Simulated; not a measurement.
## In5AgS8: Quadrupolar parameters

The cell is a computed structure from the Materials Project (it need not be an observed phase), taken as it stands.

```xyz
14
Lattice="0.0000 5.4420 5.4420 5.4420 0.0000 5.4420 5.4420 5.4420 0.0000" Properties=species:S:1:pos:R:3 pbc="T T T"
In    0.0000    0.0000    0.0000
In    4.1463    6.7377    6.7377
In    4.1463    4.1463    4.1463
In    6.7377    6.7377    4.1463
In    6.7377    4.1463    6.7377
Ag    8.1630    8.1630    8.1630
S     4.1611    6.7230    4.1611
S     4.1611    4.1611    6.7230
S     6.7230    6.7230    6.7230
S     6.7230    4.1611    4.1611
S     1.4572    3.9848    3.9848
S     3.9848    3.9848    1.4572
S     1.4572    1.4572    1.4572
S     3.9848    1.4572    3.9848
```

Atom numbers follow the list; atoms alike are taken as one site, whose name carries the number of the first.

The numbers come from a DFT calculation (r2SCAN, plane waves and PAW (field gradients read without the response of the frozen cores, which leaves them typically 4 to 6 % off), scalar-relativistic, 500 eV cutoff, Γ-centred 5×5×5 k-points, Fermi–Dirac smearing 0.05 eV).

V_zz is the principal component of the electric field gradient with the largest magnitude, η = (V_xx − V_yy)/V_zz and C_Q = eQV_zz/h. Directions are in the Cartesian axes of the cell vectors above, for the atom listed; none is given where the gradient is under 0.02 or η is above 0.95.

Question: Which values are expected at the nuclei?

Answer: 

```
site  first atom                     first shell  V_zz (10²¹ V/m²)     η  direction of V_zz (x, y, z)
 In1           1                   4 S at 2.52 Å              0.00     –                            –
 In2           2              6 S at 2.58–2.70 Å             -0.21  0.00              -0.58 0.58 0.58
  Ag           6                   4 S at 2.49 Å              0.00     –                            –
  S7           7  1 Ag at 2.49 Å, 3 In at 2.58 Å             -0.61  0.00              0.58 -0.58 0.58
 S11          11             4 In at 2.52–2.70 Å              7.92  0.00              -0.58 0.58 0.58
```

An axis of threefold or higher order runs through In2, S7 and S11, so V_zz lies along it and η is zero. In1 and Ag sit on a cubic site, where every gradient vanishes.

Without spin–orbit coupling (the program notes it for Ag and In) the gradients can shift by some per cent, and by up to a factor of two, as the program warns. With a gap of 0.4 eV on this mesh, small gradients can still move by 0.1 × 10²¹ V/m² or more as the k-mesh gets denser.

Cost: the run behind this (14 atoms in its input) took 47 s (wall time) on one thread of Intel Xeon Platinum 8375C (Ice Lake), with a peak memory of 1.5 GiB. Command: `dft run input.yaml --threads 1 --pin off --max-ram 3072MiB --backend cpu --events-out ev --progress --plain --runs-dir out`. The host was shared with other jobs. The program was a development build.
